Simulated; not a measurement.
**FeAs2 (Pnnm): a single-point run**

Aim: a sound single-point run of FeAs2 (Pnnm). The structure is shown as the input types it.

Method: Kohn-Sham DFT, with the functional, basis and potentials that each input names.

1 further run of the same task is left out (it didn't finish). Runs told in other sessions of the task aren't counted.

### Step 1. The starting structure

Symmetry: Pnnm, No. 58, orthorhombic system. Conventional cell: a = 5.251 Å, b = 5.967 Å, c = 2.874 Å, α = 90.00°, β = 90.00°, γ = 90.00°. Fe (site symmetry 2/m) is surrounded by 6 As at 2.36 Å. As (site symmetry m) has 3 Fe at 2.36 Å and 1 As at 2.49 Å in its first shell of neighbours.

As a file:

```xyz
6
Lattice="5.2514 0.0000 0.0000 0.0000 5.9671 0.0000 0.0000 0.0000 2.8737" Properties=species:S:1:pos:R:3 pbc="T T T"
Fe    0.0000    0.0000    0.0000
Fe    2.6257    2.9836    1.4368
As    0.9385    2.1669    0.0000
As    4.3129    3.8002    0.0000
As    3.5642    0.8167    1.4368
As    1.6872    5.1504    1.4368
```

### Step 2. Running it

File input.yaml:

```yaml
crystal:
  lattice:
    - [5.2513854634, 0.0, 0.0]
    - [0.0, 5.967100225, 0.0]
    - [0.0, 0.0, 2.8736979804]
  atoms:
    - { symbol: Fe, position: [0.0, 0.0, 0.0], spin: 2.5 }
    - { symbol: Fe, position: [0.5, 0.5, 0.5], spin: 2.5 }
    - { symbol: As, position: [0.1787130832, 0.3631333879, 0.0] }
    - { symbol: As, position: [0.8212869168, 0.6368666121, 0.0] }
    - { symbol: As, position: [0.6787130832, 0.1368666121, 0.5] }
    - { symbol: As, position: [0.3212869168, 0.8631333879, 0.5] }
basis:
  ecutwfc: 500
  ecutrho_ratio: 4
kpoints:
  mp_grid: { grid: [6, 6, 10] }
hamiltonian:
  xc: r2scan
  hubbard: { sites: [{ species: Fe, l: d, u_eff: -5.0 }] }
scf:
  occupations: { method: gaussian, width: 0.05 }
  max_iter: 100
output:
  forces: true
  stress: true
magnetization:
  spin_polarized: true
```

Started as:

```
$ dft run input.yaml --threads 4 --pin off --max-ram 7168MiB --backend cpu --events-out ev --progress --plain --runs-dir out
```

**Question.** How will this run end, and is anything wrong with its input?

The program finished normally, with warnings (seeded moment not kept, stability check not made). Its log warns: «the starting moments were not kept: the SCF closed with an absolute magnetisation of 3.2e-5 μB, where they sum to 5 μB in size (2 sites) ...»

In the input, hamiltonian.hubbard.sites is [{species: Fe, l: d, u_eff: -5.0}]. The U is negative: it rewards fractional occupations of the shell, where a positive U penalises them, and shifts its filled levels up and its empty ones down.

The test: delete hamiltonian.hubbard.sites.

Of two timed runs behind this (inputs of 6 atoms), the shorter took 89 s of wall time and the longer 3.8 min, on 4 threads of Arm Neoverse V1. Of these: r2SCAN single point, 3.8 min. The hosts were shared, so the times are rough. The program was a development build.
